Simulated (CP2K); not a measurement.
# TiPd (P4/mmm) in CP2K: reference runs, part 2 of 2

CP2K 2026.2.

### 6 Single point, PBEsol, 14.70 Å³/atom (volume scaled by 0.96)

tipd_eos.inp

```
&GLOBAL
  PROJECT tipd_eos
  RUN_TYPE ENERGY_FORCE
  PRINT_LEVEL LOW
&END GLOBAL
&FORCE_EVAL
  METHOD QS
  STRESS_TENSOR ANALYTICAL
  &DFT
    BASIS_SET_FILE_NAME BASIS_MOLOPT_UZH
    POTENTIAL_FILE_NAME POTENTIAL_UZH
    WFN_RESTART_FILE_NAME previous-RESTART.kp
    &MGRID
      CUTOFF 500
      REL_CUTOFF 60
      NGRIDS 4
    &END MGRID
    &QS
      METHOD GPW
      EPS_DEFAULT 1.0E-10
    &END QS
    &KPOINTS
      SCHEME MONKHORST-PACK 9 9 7
      GAMMA_CENTERED T
      SYMMETRY T
      SYMMETRY_BACKEND SPGLIB
    &END KPOINTS
    &SCF
      SCF_GUESS RESTART
      EPS_SCF 1.0E-6
      MAX_SCF 100
      ADDED_MOS 16
      CHOLESKY OFF
      EPS_EIGVAL 1.0E-7
      &DIAGONALIZATION ON
        ALGORITHM STANDARD
      &END DIAGONALIZATION
      &MIXING ON
        METHOD BROYDEN_MIXING
        ALPHA 0.4
        BETA 1.5
        NBUFFER 8
      &END MIXING
      &SMEAR ON
        METHOD FERMI_DIRAC
        ELECTRONIC_TEMPERATURE [K] 580.226
      &END SMEAR
    &END SCF
    &XC
      &XC_FUNCTIONAL
        &GGA_X_PBE_SOL
        &END GGA_X_PBE_SOL
        &GGA_C_PBE_SOL
        &END GGA_C_PBE_SOL
      &END XC_FUNCTIONAL
    &END XC
    &PRINT
      &KPOINTS ON
      &END KPOINTS
      &MULLIKEN ON
      &END MULLIKEN
      &MO ON
        ENERGIES T
        OCCUPATION_NUMBERS T
        &EACH
          QS_SCF 0
        &END EACH
        ADD_LAST NUMERIC
      &END MO
    &END PRINT
  &END DFT
  &SUBSYS
    &CELL
      A 2.7766677681 0.0000000000 0.0000000000
      B 0.0000000000 2.7766677681 0.0000000000
      C 0.0000000000 0.0000000000 3.8135177781
      PERIODIC XYZ
    &END CELL
    &COORD
      SCALED
      Pd  0.5000000000 0.5000000000 0.5000000000
      Ti  0.0000000000 0.0000000000 0.0000000000
    &END COORD
    &KIND Pd
      BASIS_SET TZVP-MOLOPT-PBE-GTH-q18
      POTENTIAL GTH-PBE-q18
    &END KIND
    &KIND Ti
      BASIS_SET TZVP-MOLOPT-PBE-GTH-q12
      POTENTIAL GTH-PBE-q12
    &END KIND
    &PRINT
      &ATOMIC_COORDINATES ON
      &END ATOMIC_COORDINATES
      &CELL ON
      &END CELL
    &END PRINT
  &END SUBSYS
  &PRINT
    &FORCES ON
    &END FORCES
    &STRESS_TENSOR ON
    &END STRESS_TENSOR
  &END PRINT
&END FORCE_EVAL
```

Potentials or basis: POTENTIAL_UZH Pd GTH-PBE-q18, Ti GTH-PBE-q12; TZVP-MOLOPT-PBE-GTH basis.

The run is started by

```sh
$ OMP_NUM_THREADS=1 cp2k.psmp -i tipd_eos.inp -o tipd_eos.out
```

It took 2.2 min on 1 thread of Arm Neoverse V2, shared host; peak memory 0.38 GiB.

The run converged. Its results:

```
Free energy            : -5021.2884 eV
Pressure               : 4.1 GPa
Band gap on the k mesh : none (metal or under the smearing width)
Mulliken charges       : Pd -0.27; Ti +0.27 e
```

Caveat: Mulliken charges move with the basis; the potentials were made for another functional, which shifts forces and pressure; the basis of atomic orbitals isn't converged, which shifts pressures, moduli and gaps.

### 7 Single point, PBEsol, 15.93 Å³/atom (volume scaled by 1.04)

tipd_eos.inp: that of step 6 with these lines changed.

```diff
@@ -73,5 +73,5 @@
     &CELL
-      A 2.7766677681 0.0000000000 0.0000000000
-      B 0.0000000000 2.7766677681 0.0000000000
-      C 0.0000000000 0.0000000000 3.8135177781
+      A 2.8517489329 0.0000000000 0.0000000000
+      B 0.0000000000 2.8517489329 0.0000000000
+      C 0.0000000000 0.0000000000 3.9166353927
       PERIODIC XYZ
```

The run is started by

```sh
$ OMP_NUM_THREADS=1 cp2k.psmp -i tipd_eos.inp -o tipd_eos.out
```

Run time: 85 s. Hardware: 1 thread of Arm Neoverse V2, shared host; peak memory 0.36 GiB.

It converged, with:

| Item | Value |
| --- | --- |
| Free energy | -5021.2432 eV |
| Pressure | -9.0 GPa |
| Band gap on the k mesh | none (metal or under the smearing width) |
| Mulliken charges | Pd -0.28; Ti +0.28 e |

Caveat: Mulliken charges move with the basis; the potentials were made for another functional, which shifts forces and pressure; the basis of atomic orbitals isn't converged, which shifts pressures, moduli and gaps.

### 8 Single point, PBEsol, 14.39 Å³/atom (volume scaled by 0.94)

tipd_eos.inp: that of step 7 with these lines changed.

```diff
@@ -73,5 +73,5 @@
     &CELL
-      A 2.8517489329 0.0000000000 0.0000000000
-      B 0.0000000000 2.8517489329 0.0000000000
-      C 0.0000000000 0.0000000000 3.9166353927
+      A 2.7572498757 0.0000000000 0.0000000000
+      B 0.0000000000 2.7572498757 0.0000000000
+      C 0.0000000000 0.0000000000 3.7868489491
       PERIODIC XYZ
```

The run is started by

```sh
$ OMP_NUM_THREADS=1 cp2k.psmp -i tipd_eos.inp -o tipd_eos.out
```

It took 91 s on 1 thread of Arm Neoverse V2, shared host; peak memory 0.38 GiB.

It converged, with:

```yaml
Free_energy: -5021.2647 eV
Pressure: 8.4 GPa
Band_gap_on_the_k_mesh: none (metal or under the smearing width)
Mulliken_charges: Pd -0.27; Ti +0.27 e
```

Caveat: Mulliken charges move with the basis; the potentials were made for another functional, which shifts forces and pressure; the basis of atomic orbitals isn't converged, which shifts pressures, moduli and gaps.

### 9 Single point, PBEsol, 16.23 Å³/atom (volume scaled by 1.06)

tipd_eos.inp: that of step 8 with these lines changed.

```diff
@@ -73,5 +73,5 @@
     &CELL
-      A 2.7572498757 0.0000000000 0.0000000000
-      B 0.0000000000 2.7572498757 0.0000000000
-      C 0.0000000000 0.0000000000 3.7868489491
+      A 2.8699134286 0.0000000000 0.0000000000
+      B 0.0000000000 2.8699134286 0.0000000000
+      C 0.0000000000 0.0000000000 3.9415827876
       PERIODIC XYZ
```

Potentials or basis: POTENTIAL_UZH Pd GTH-PBE-q18, Ti GTH-PBE-q12; TZVP-MOLOPT-PBE-GTH basis.

The run is started by

```sh
$ OMP_NUM_THREADS=1 cp2k.psmp -i tipd_eos.inp -o tipd_eos.out
```

Run time: 1.9 min. Hardware: 1 thread of Arm Neoverse V2, shared host; peak memory 0.36 GiB.

Results (log left out):

```
Free energy            : -5021.2040 eV
Pressure               : -11.4 GPa
Band gap on the k mesh : none (metal or under the smearing width)
Mulliken charges       : Pd -0.28; Ti +0.28 e
```

Caveat: Mulliken charges move with the basis; the potentials were made for another functional, which shifts forces and pressure; the basis of atomic orbitals isn't converged, which shifts pressures, moduli and gaps.

### 10 Equation of state, PBEsol

No new run: the results of the series are fitted here.

Results:

```yaml
Equilibrium_volume: 15.03 Å³/atom
Bulk_modulus_at_fixed_shape_and_positions: 177 GPa
Pressure_derivative_of_the_bulk_modulus: 4.6
```

Energy against volume, from the lowest point:
| volume (Å³/atom) | energy (meV/atom) |
| --- | --- |
| 14.395 | 15.89 |
| 14.701 | 4.05 |
| 15.007 | 0.00 |
| 15.313 | 2.91 |
| 15.620 | 12.02 |
| 15.926 | 26.68 |
| 16.232 | 46.26 |

Caveat: the cell was scaled at fixed shape and fractional positions, which overstates the stiffness of a crystal with free parameters, most of all of layers and chains; the potentials were made for another functional, which shifts forces and pressure; the basis of atomic orbitals isn't converged, which shifts pressures, moduli and gaps.

### 11 Single point, PBEsol (atoms moved at random, drawn with an rms of 0.05 Å)

tipd_scf.inp

```
&GLOBAL
  PROJECT tipd_scf
  RUN_TYPE ENERGY_FORCE
  PRINT_LEVEL LOW
&END GLOBAL
&FORCE_EVAL
  METHOD QS
  STRESS_TENSOR ANALYTICAL
  &DFT
    BASIS_SET_FILE_NAME BASIS_MOLOPT_UZH
    POTENTIAL_FILE_NAME POTENTIAL_UZH
    &MGRID
      CUTOFF 500
      REL_CUTOFF 60
      NGRIDS 5
    &END MGRID
    &QS
      METHOD GPW
      EPS_DEFAULT 1.0E-10
    &END QS
    &KPOINTS
      SCHEME MONKHORST-PACK 9 9 7
      GAMMA_CENTERED T
      SYMMETRY T
      SYMMETRY_BACKEND SPGLIB
    &END KPOINTS
    &SCF
      SCF_GUESS ATOMIC
      EPS_SCF 1.0E-6
      MAX_SCF 100
      ADDED_MOS 16
      CHOLESKY OFF
      EPS_EIGVAL 1.0E-7
      &DIAGONALIZATION ON
        ALGORITHM STANDARD
      &END DIAGONALIZATION
      &MIXING ON
        METHOD BROYDEN_MIXING
        ALPHA 0.4
        BETA 1.5
        NBUFFER 8
      &END MIXING
      &SMEAR ON
        METHOD FERMI_DIRAC
        ELECTRONIC_TEMPERATURE 580.23
      &END SMEAR
    &END SCF
    &XC
      &XC_FUNCTIONAL
        &GGA_X_PBE_SOL
        &END GGA_X_PBE_SOL
        &GGA_C_PBE_SOL
        &END GGA_C_PBE_SOL
      &END XC_FUNCTIONAL
    &END XC
    &PRINT
      &KPOINTS ON
      &END KPOINTS
      &MULLIKEN ON
      &END MULLIKEN
      &MO ON
        ENERGIES T
        OCCUPATION_NUMBERS T
        &EACH
          QS_SCF 0
        &END EACH
        ADD_LAST NUMERIC
      &END MO
      &LOWDIN ON
      &END LOWDIN
      &HIRSHFELD ON
        SHAPE_FUNCTION DENSITY
      &END HIRSHFELD
      &E_DENSITY_CUBE ON
        STRIDE 2
      &END E_DENSITY_CUBE
      &V_HARTREE_CUBE ON
        STRIDE 2
      &END V_HARTREE_CUBE
      &ELF_CUBE ON
        STRIDE 2
      &END ELF_CUBE
    &END PRINT
  &END DFT
  &SUBSYS
    &CELL
      A 2.8147090400 0.0000000000 0.0000000000
      B 0.0000000000 2.8147090400 0.0000000000
      C 0.0000000000 0.0000000000 3.8657642400
      PERIODIC XYZ
    &END CELL
    &COORD
      SCALED
      Pd  0.5113320000 0.4891660000 0.5000840000
      Ti  -0.0041190000 -0.0074900000 0.0197560000
    &END COORD
    &KIND Pd
      BASIS_SET TZVP-MOLOPT-PBE-GTH-q18
      POTENTIAL GTH-PBE-q18
    &END KIND
    &KIND Ti
      BASIS_SET TZVP-MOLOPT-PBE-GTH-q12
      POTENTIAL GTH-PBE-q12
    &END KIND
    &PRINT
      &ATOMIC_COORDINATES ON
      &END ATOMIC_COORDINATES
      &CELL ON
      &END CELL
    &END PRINT
  &END SUBSYS
  &PRINT
    &FORCES ON
    &END FORCES
    &STRESS_TENSOR ON
    &END STRESS_TENSOR
  &END PRINT
&END FORCE_EVAL
```

Potentials or basis: POTENTIAL_UZH Pd GTH-PBE-q18, Ti GTH-PBE-q12; TZVP-MOLOPT-PBE-GTH basis.

The run is started by

```sh
$ OMP_NUM_THREADS=1 cp2k.psmp -i tipd_scf.inp -o tipd_scf.out
```

tipd_scf.out:

```text

 CP2K| version string:                                       CP2K version 2026.2
 CP2K| Input file name                                              tipd_scf.inp

 GLOBAL| Force Environment number                                              1
 GLOBAL| Basis set file name                                    BASIS_MOLOPT_UZH
 GLOBAL| Potential file name                                       POTENTIAL_UZH
 GLOBAL| MM Potential file name                                     MM_POTENTIAL
 GLOBAL| Coordinate file name                                      __STD_INPUT__
 GLOBAL| Method name                                                        CP2K
 GLOBAL| Project name                                                   tipd_scf
 GLOBAL| Run type                                                   ENERGY_FORCE
 GLOBAL| FFT library                                                       FFTW3
[... 8 lines left out ...]
 GLOBAL| CPU model name                                                  UNKNOWN

 CELL| Volume [angstrom^3]:                                            30.626853
 CELL| Vector a [angstrom]:       2.815     0.000     0.000   |a| =     2.814709
 CELL| Vector b [angstrom]:       0.000     2.815     0.000   |b| =     2.814709
 CELL| Vector c [angstrom]:       0.000     0.000     3.866   |c| =     3.865764
 CELL| Angle (b,c), alpha [degree]:                                    90.000000
 CELL| Angle (a,c), beta  [degree]:                                    90.000000
 CELL| Angle (a,b), gamma [degree]:                                    90.000000
 CELL| Numerically orthorhombic:                                             YES
 CELL| Periodicity                                                           XYZ

 CELL_REF| Volume [angstrom^3]:                                        30.626853
 CELL_REF| Vector a [angstrom     2.815     0.000     0.000   |a| =     2.814709
 CELL_REF| Vector b [angstrom     0.000     2.815     0.000   |b| =     2.814709
 CELL_REF| Vector c [angstrom     0.000     0.000     3.866   |c| =     3.865764
 CELL_REF| Angle (b,c), alpha [degree]:                                90.000000
 CELL_REF| Angle (a,c), beta  [degree]:                                90.000000
 CELL_REF| Angle (a,b), gamma [degree]:                                90.000000
 CELL_REF| Numerically orthorhombic:                                         YES
 CELL_REF| Periodicity                                                       XYZ

[... 8 lines left out ...]
 TOTAL NUMBERS AND MAXIMUM NUMBERS

  Total number of            - Atomic kinds:                                   2
                             - Atoms:                                          2
                             - Shell sets:                                     2
                             - Shells:                                        22
                             - Primitive Cartesian functions:                 13
                             - Cartesian basis functions:                     82
                             - Spherical basis functions:                     70

  Maximum angular momentum of- Orbital basis functions:                        3
                             - Local part of the GTH pseudopotential:          2
                             - Non-local part of the GTH pseudopotential:      4

 MODULE QUICKSTEP: ATOMIC COORDINATES IN ANGSTROM

   Atom Kind Element         X             Y             Z       Z(eff)     Mass
      1    1 Pd   46      1.439251      1.376860      1.933207  18.0000 106.4200
      2    2 Ti   22     -0.011594     -0.021082      0.076372  12.0000  47.8670

 SCF PARAMETERS         Density guess:                                    ATOMIC
                        --------------------------------------------------------
                        max_scf:                                             100
[... 7 lines left out ...]
                        --------------------------------------------------------
                        level_shift [a.u.]:                             0.000000
                        added MOs                                        16    0
[... 84 lines left out ...]
     5 Broy./Diag. 0.40E+00    8.9     0.11673253      -184.7362781250  2.68E-01
     6 Broy./Diag. 0.40E+00    9.0     0.01491378      -184.4631961605  2.73E-01
     7 Broy./Diag. 0.40E+00    8.9     0.02611588      -184.5391618498 -7.60E-02
     8 Broy./Diag. 0.40E+00    9.0     0.00106066      -184.5327279909  6.43E-03
     9 Broy./Diag. 0.40E+00    9.0     0.00264058      -184.5307451241  1.98E-03
    10 Broy./Diag. 0.40E+00    9.0     0.00117642      -184.5274119231  3.33E-03
    11 Broy./Diag. 0.40E+00    9.1     0.00016195      -184.5282055445 -7.94E-04
    12 Broy./Diag. 0.40E+00    9.0     0.00011085      -184.5283993039 -1.94E-04
    13 Broy./Diag. 0.40E+00    9.0     0.00000754      -184.5282718585  1.27E-04
    14 Broy./Diag. 0.40E+00    9.0     0.00001306      -184.5282793820 -7.52E-06
    15 Broy./Diag. 0.40E+00    8.9     0.00000137      -184.5282796695 -2.88E-07
    16 Broy./Diag. 0.40E+00    9.0     0.00000032      -184.5282800211 -3.52E-07

  *** SCF run converged in    16 steps ***

  Electronic density on regular grids:        -30.0000000000       -0.0000000000
  Core density on regular grids:               29.9999999989       -0.0000000011
  Total charge density on r-space grids:       -0.0000000011
  Total charge density g-space grids:          -0.0000000011

  Overlap energy of the core charge distribution:               0.00000000000000
  Self energy of the core charge distribution:               -327.78386994780857
  Core Hamiltonian energy:                                     79.83385571259289
  Hartree energy:                                              83.09047506853629
  Exchange-correlation energy:                                -19.66808300191067
  Electronic entropic energy:                                  -0.00065785240539
  Fermi energy:                                                 0.50883545946137

  Total energy:                                              -184.52828002113429
  Total energy (extrapolated to T->0):                       -184.52795109493161

 MO| EIGENVALUES AND OCCUPATION NUMBERS FOR K POINT 1
 MO|
 MO|  Index      Eigenvalue [a.u.]        Eigenvalue [eV]             Occupation
 MO|      1              -2.611192             -71.054141               2.000000
 MO|      2              -1.575711             -42.877266               2.000000
 MO|      3              -1.358660             -36.971006               2.000000
 MO|      4              -1.358649             -36.970729               2.000000
 MO|      5              -1.358230             -36.959324               2.000000
 MO|      6              -0.713309             -19.410135               2.000000
[... 504 lines left out ...]
 MO|     30               1.532796              41.709504               0.000000
 MO|     31               1.667811              45.383458               0.000000
 MO| Sum:                                                              30.477530
 MO| E(Fermi):            0.508835 a.u.         13.846117 eV

 [... the levels of further k-points ...]

 The electron density is written in Cube    file format to the file:

 tipd_scf-ELECTRON_DENSITY-1_0.cube

 !-----------------------------------------------------------------------------!
                     Mulliken Population Analysis

 #  Atom  Element  Kind  Atomic population                           Net charge
       1     Pd       1         18.270592                             -0.270592
       2     Ti       2         11.729408                              0.270592
 # Total charge                             30.000000                 -0.000000

 !-----------------------------------------------------------------------------!

 !-----------------------------------------------------------------------------!
                           Hirshfeld Charges

  #Atom  Element  Kind  Ref Charge     Population                    Net charge
      1       Pd     1      18.000         17.769                         0.231
      2       Ti     2      12.000         12.231                        -0.231

  Total Charge                                                           -0.000
 !-----------------------------------------------------------------------------!

 LOWDIN POPULATION ANALYSIS

 #  Atom  Element  Kind  Atomic population                           Net charge
       1     Pd       1         18.340050                             -0.340050
       2     Ti       2         11.659950                              0.340050
 # Total charge                             30.000000                 -0.000000

               ----- ELF is computed on the real space grid -----

 ELF is written in Cube    file format to the file:

 tipd_scf-ELF_S1-1_0.cube

 ENERGY| Total FORCE_EVAL ( QS ) energy [hartree]           -184.528280426514669

 FORCES| Atomic forces [hartree/bohr]
 FORCES|   Atom     x               y               z               |f|
 FORCES|      1 -2.79364221E-03  6.13347756E-04  8.90839230E-03   9.35628589E-03
 FORCES|      2  2.94410959E-03 -4.31170921E-04 -8.97245684E-03   9.45297156E-03
 FORCES| Sum     1.50467376E-04  1.82176835E-04 -6.40645389E-05
 FORCES| Total atomic force                                       2.44812368E-04

 STRESS| Analytical stress tensor [bar]
 STRESS|                        x                   y                   z
 STRESS|      x       -2.45296874554E+04  -6.23280000914E+01  -2.71403538239E+03
 STRESS|      y       -6.23280000914E+01  -2.40151663470E+04   5.88541534653E+02
 STRESS|      z       -2.71403538239E+03   5.88541534653E+02  -3.26158949937E+04
 STRESS| 1/3 Trace                                            -2.70535829320E+04
 STRESS| Determinant                                          -1.90278011285E+13

 STRESS| Eigenvectors and eigenvalues of the analytical stress tensor [bar]
 STRESS|                        1                   2                   3
 STRESS| Eigenvalues  -3.34737621638E+04  -2.41134887698E+04  -2.35734978626E+04
 STRESS|      x           0.289522559744      0.483656540406      0.825986100562
 STRESS|      y          -0.057542447118      0.870179074377     -0.489364123425
 STRESS|      z           0.955439979370     -0.094152692149     -0.279767253949
```

Wall time 2.9 min (1 thread of Arm Neoverse V2, shared host); peak memory 0.46 GiB.

Results:

```
Free energy            : -5021.2699 eV
Pressure               : -2.7 GPa
Largest force          : 0.486 eV/Å
Band gap on the k mesh : none (metal or under the smearing width)
Mulliken charges       : Pd -0.27; Ti +0.27 e
Hirshfeld charges      : Pd +0.23; Ti -0.23 e
```

Forces on the atoms (eV/Å):
```
Pd  -0.144  0.032  0.458
Ti   0.151 -0.022 -0.461
```

Caveat: Mulliken charges move with the basis; the potentials were made for another functional, which shifts forces and pressure; the basis of atomic orbitals isn't converged, which shifts pressures, moduli and gaps.

### 12 Overview

| task | cell | NGRIDS | gap on the mesh (eV) | pressure (GPa) |
| --- | --- | --- | --- | --- |
| single point | as given | 4 | none | -3.2 |
| equation of state | as given | 4 | - | - |
| single point | atoms moved at random, drawn with an rms of 0.05 Å | 5 | none | -2.7 |

Alike in all rows: level PBEsol; potentials or basis POTENTIAL_UZH Pd GTH-PBE-q18, Ti GTH-PBE-q12; TZVP-MOLOPT-PBE-GTH basis; no spin polarisation; k mesh 9 × 9 × 7; smearing fermi-dirac 0.05 eV.

Caveats: the potentials were made for another functional, which shifts forces and pressure; the basis of atomic orbitals isn't converged, which shifts pressures, moduli and gaps; the cell was scaled at fixed shape and fractional positions, which overstates the stiffness of a crystal with free parameters, most of all of layers and chains (some runs).

Absolute energies hang on the potentials; compare differences alone.
